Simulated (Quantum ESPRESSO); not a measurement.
**CuO (Tenorite): band structure with PBE**

CuO (Tenorite):

```
Cu O
1.0
     2.34185   -1.71130    0.00000
     2.34185    1.71130    0.00000
    -0.85003    0.00000    5.05787
Cu O
2 2
Direct
  0.50000 0.00000 0.50000
  0.00000 0.50000 0.00000
  0.41840 0.58160 0.75000
  0.58160 0.41840 0.25000
```

* Program: Quantum ESPRESSO 7.5
* Task: band structure
* Functional: PBE
* Potentials or basis: PseudoDojo 0.5 SR PBE stringent
* Cutoff: 1415 eV
* Density cutoff: 5660 eV
* k mesh: 10 × 10 × 5
* Occupations: fermi-dirac, width 0.05 eV
* Spin: no spin polarisation
* Mixing beta: 0.5
* Most SCF iterations: 120
* SCF threshold: 8e-10 Ry

```yaml
Largest_force: 0.277 eV/Å
Band_gap_on_the_k_mesh: none (metal or under the smearing width)
```

Forces on the atoms (eV/Å):
```
Cu   0.000  0.000  0.000
Cu   0.000  0.000  0.000
O    0.000 -0.277  0.000
O    0.000  0.277  0.000
```

Levels at the corners of the path, in eV from the Fermi level:
```csv
point,band 22,band 23,band 24,band 25,band 26,band 27,band 28,band 29
Γ,-2.16,-2.10,-1.60,0.21,0.94,1.70,6.00,8.11
Y,-2.07,-1.65,-1.16,-0.62,1.06,3.31,7.06,8.47
F,-1.79,-1.30,-1.27,-0.65,0.18,4.21,6.12,8.67
L,-1.61,-1.25,-1.25,-0.42,-0.42,5.18,5.18,8.97
I,-1.76,-1.44,-1.44,-0.29,-0.29,5.81,5.81,9.07
I1,-1.76,-1.44,-1.44,-0.29,-0.29,5.81,5.81,9.07
Z,-2.17,-1.49,-1.49,0.23,0.23,3.90,3.90,11.66
F1,-1.79,-1.30,-1.27,-0.65,0.18,4.21,6.12,8.67
Y,-2.07,-1.65,-1.16,-0.62,1.06,3.31,7.06,8.47
X1,-1.96,-1.37,-1.30,-1.25,0.88,4.83,7.16,7.65
X,-1.96,-1.37,-1.30,-1.25,0.88,4.83,7.16,7.65
Γ,-2.16,-2.10,-1.60,0.21,0.94,1.70,6.00,8.11
N,-1.55,-1.49,-1.35,-0.01,0.24,4.82,6.27,6.90
M,-2.08,-1.67,-1.54,-0.08,0.74,5.07,6.50,8.02
Γ,-2.16,-2.10,-1.60,0.21,0.94,1.70,6.00,8.11
```

Wall time 7.4 min on 1 thread of Arm Neoverse V1, on a shared host, peak memory 0.42 GiB.

Caveat: the run has no spin polarisation; semilocal functionals often make such compounds metallic where correlation or magnetic order opens a gap, which also shifts bond lengths. With open d or f shells a metallic result of PBE can be an artefact of self-interaction; +U or a hybrid may open a gap.
